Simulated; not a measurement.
**Mn3RhN: what changed settings do**

The reference input for the program (plane-wave DFT with PAW):

```yaml
crystal:
  lattice:
    - [3.938, 0.0, 0.0]
    - [0.0, 3.938, 0.0]
    - [0.0, 0.0, 3.938]
  atoms:
    - { symbol: Mn, position: [0.0, 0.5, 0.5], spin: 4.0 }
    - { symbol: Mn, position: [0.5, 0.0, 0.5], spin: 4.0 }
    - { symbol: Mn, position: [0.5, 0.5, 0.0], spin: 4.0 }
    - { symbol: Rh, position: [0.0, 0.0, 0.0], spin: 1.0 }
    - { symbol: "N", position: [0.5, 0.5, 0.5] }
basis:
  ecutwfc: 420
kpoints:
  mp_grid: { grid: [4, 4, 4] }
hamiltonian:
  xc: pbe
scf:
  occupations: { method: gaussian, width: 0.1 }
  lower_state_search: "off"
output:
  forces: true
  stress: true
  eigenvalues: true
  populations: true
magnetization:
  spin_polarized: true
```

Command:

```bash
dft run input.yaml --threads 1 --pin off --max-ram 1331MiB --backend cpu --events-out ev --progress --plain --runs-dir out
```

The run converges in 15 SCF iterations on 10 irreducible k-points: pressure -3.94 GPa, no gap, cell moment 9.68 μB.

The inputs are trials, many of them unsound on purpose. Their numbers show the effect of the settings and aren't properties of the material. Each trial's input is given as a difference from the reference's; energies are extrapolated to zero smearing where there is one, and pressure is positive in compression.

**Question.** Trial 1:

```diff
 crystal:
   atoms:
-    - { symbol: Mn, position: [0.0, 0.5, 0.5], spin: 4.0 }
-    - { symbol: Mn, position: [0.5, 0.0, 0.5], spin: 4.0 }
-    - { symbol: Mn, position: [0.5, 0.5, 0.0], spin: 4.0 }
-    - { symbol: Rh, position: [0.0, 0.0, 0.0], spin: 1.0 }
+    - { symbol: Mn, position: [0.0, 0.5, 0.5], spin: 2.93 }
+    - { symbol: Mn, position: [0.5, 0.0, 0.5], spin: 2.93 }
+    - { symbol: Mn, position: [0.5, 0.5, 0.0], spin: 2.93 }
+    - { symbol: Rh, position: [0.0, 0.0, 0.0], spin: 0.66 }
 kpoints:
-  mp_grid: { grid: [4, 4, 4] }
+  mp_grid: { grid: [2, 2, 2], shift: [0.03, 0.38, 0.6] }
```

What happens?

**Answer.** The run converges in 26 SCF iterations on 8 irreducible k-points: energy 1.48 meV per atom below the reference, pressure -1.77 GPa, no gap, cell moment 10.07 μB. It warns that the mesh lowers the symmetry.

**Question.** Trial 2:

```diff
 crystal:
   atoms:
-    - { symbol: Mn, position: [0.0, 0.5, 0.5], spin: 4.0 }
-    - { symbol: Mn, position: [0.5, 0.0, 0.5], spin: 4.0 }
-    - { symbol: Mn, position: [0.5, 0.5, 0.0], spin: 4.0 }
-    - { symbol: Rh, position: [0.0, 0.0, 0.0], spin: 1.0 }
+    - { symbol: Mn, position: [0.0, 0.5, 0.5], spin: 2.93 }
+    - { symbol: Mn, position: [0.5, 0.0, 0.5], spin: 2.93 }
+    - { symbol: Mn, position: [0.5, 0.5, 0.0], spin: 2.93 }
+    - { symbol: Rh, position: [0.0, 0.0, 0.0], spin: 0.66 }
 basis:
-  ecutwfc: 420
+  ecutwfc: 270
 scf:
+  max_iter: 100
```

What happens?

**Answer.** The run converges in 16 SCF iterations on 10 irreducible k-points: energy 621 meV per atom above the reference, pressure -2.62 GPa, no gap, cell moment 9.91 μB. It warns that the cutoff lies under the recommended one, 420 eV for these potentials.

**Question.** Trial 3:

```diff
 crystal:
   atoms:
-    - { symbol: Mn, position: [0.0, 0.5, 0.5], spin: 4.0 }
-    - { symbol: Mn, position: [0.5, 0.0, 0.5], spin: 4.0 }
-    - { symbol: Mn, position: [0.5, 0.5, 0.0], spin: 4.0 }
-    - { symbol: Rh, position: [0.0, 0.0, 0.0], spin: 1.0 }
+    - { symbol: Mn, position: [0.0, 0.5, 0.5], spin: 2.93 }
+    - { symbol: Mn, position: [0.5, 0.0, 0.5], spin: 2.93 }
+    - { symbol: Mn, position: [0.5, 0.5, 0.0], spin: 2.93 }
+    - { symbol: Rh, position: [0.0, 0.0, 0.0], spin: 0.66 }
-basis:
-  ecutwfc: 420
+basis: {}
```

How does this run end?

**Answer.** The run converges in 16 SCF iterations on 10 irreducible k-points: the reference's energy to 0.01 meV per atom, pressure -3.94 GPa, no gap, cell moment 9.68 μB.

**Question.** Trial 4:

```diff
 crystal:
   atoms:
-    - { symbol: Mn, position: [0.0, 0.5, 0.5], spin: 4.0 }
-    - { symbol: Mn, position: [0.5, 0.0, 0.5], spin: 4.0 }
-    - { symbol: Mn, position: [0.5, 0.5, 0.0], spin: 4.0 }
-    - { symbol: Rh, position: [0.0, 0.0, 0.0], spin: 1.0 }
-    - { symbol: "N", position: [0.5, 0.5, 0.5] }
+    - { symbol: Mn, position: [0.61, 1.401, 0.608], spin: 2.93 }
+    - { symbol: Mn, position: [1.11, 0.901, 0.608], spin: 2.93 }
+    - { symbol: Mn, position: [1.11, 1.401, 0.108], spin: 2.93 }
+    - { symbol: Rh, position: [0.61, 0.901, 0.108], spin: 0.66 }
+    - { symbol: "N", position: [1.11, 1.401, 0.608] }
 basis:
-  ecutwfc: 420
+  ecutwfc: "31 Ry"
 kpoints:
-  mp_grid: { grid: [4, 4, 4] }
+  mp_grid: { grid: [1, 1, 1] }
 scf:
+  mixing: { preconditioner: tf }
+  initial_density: { chi_scale: 0, normalization: atom }
+  max_iter: 20
```

What happens?

**Answer.** The program refuses the input:

```text
Error: YAML parse error: error: line 21 column 29: unknown variant `tf`, expected one of auto, none, kerker, kerker_dos, resta, local_kerker, ldos
```

Next try, with these keys changed back:

```diff
 scf:
-  mixing: { preconditioner: tf }
-  initial_density: { chi_scale: 0, normalization: atom }
```

The run converges in 13 SCF iterations on 1 irreducible k-point: energy 438 meV per atom above the reference, pressure -0.75 GPa, no gap, cell moment 9.00 μB.

Run times: 5 of the runs behind this (PBE single point; inputs of 5 atoms) took 3.2 to 13 s of wall time each (median 11 s), on one thread (processor not recorded). The program was a development build.
